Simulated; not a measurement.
Crystal: LaP.

```xyz
2
Lattice="0.0000 3.0125 3.0125 3.0125 0.0000 3.0125 3.0125 3.0125 0.0000" Properties=species:S:1:pos:R:3 pbc="T T T"
La    0.0000    0.0000    0.0000
P     3.0125    3.0125    3.0125
```

| Quantity | Value |
| --- | --- |
| Program | unnamed code |
| Task | relaxation of cell and atoms |
| Functional | PBEsol |
| Potentials or basis | built-in PAW |
| Cutoff | 420 eV (not typed: the program's choice for these potentials) |
| k mesh | 8 × 8 × 8 |
| Occupations | fermi-dirac, width 0.05 eV |
| Spin | no spin polarisation |

At the start: volume 27.34 Å³/atom.

Problem. How do energy, volume and symmetry change on relaxing?

Solution. It ends after 4 steps and the volume is 26.71 Å³/atom (-2.3 %); space group Fm-3m (No. 225, to 0.05 Å).

Step by step:
```
step  energy change (eV)  largest force (eV/Å)  volume (Å³)
   1              0.0000                0.0000        54.68
   2             -0.0069                0.0000        53.47
   3             -0.0069                0.0000        53.43
   4             -0.0068                0.0000        53.43
```

Final structure:
```
La P
1.0
     0.00000    2.98934    2.98934
     2.98934    0.00000    2.98934
     2.98934    2.98934    0.00000
La P
1 1
Cartesian
  0.0000 0.0000 0.0000
  2.9893 2.9893 2.9893
```

Caveat: the plane-wave basis is chosen anew once the cell has moved, so the energies of steps on either side of that aren't comparable; the PAW data sets come from PBE, with cores solved anew for the run's functional, which leaves a small shift of forces and pressure.

Run time: the PBEsol cell relaxation behind this (2 atoms in its input) took 1.6 s on 2 threads of AMD EPYC 9R45 (Zen 5), with a peak memory of 0.42 GiB. Command: `dft run input.yaml --threads 2 --pin off --max-ram 5632MiB --backend cpu --events-out ev --progress --plain --runs-dir out`. The host was shared, so the time is rough. The program was a development build.
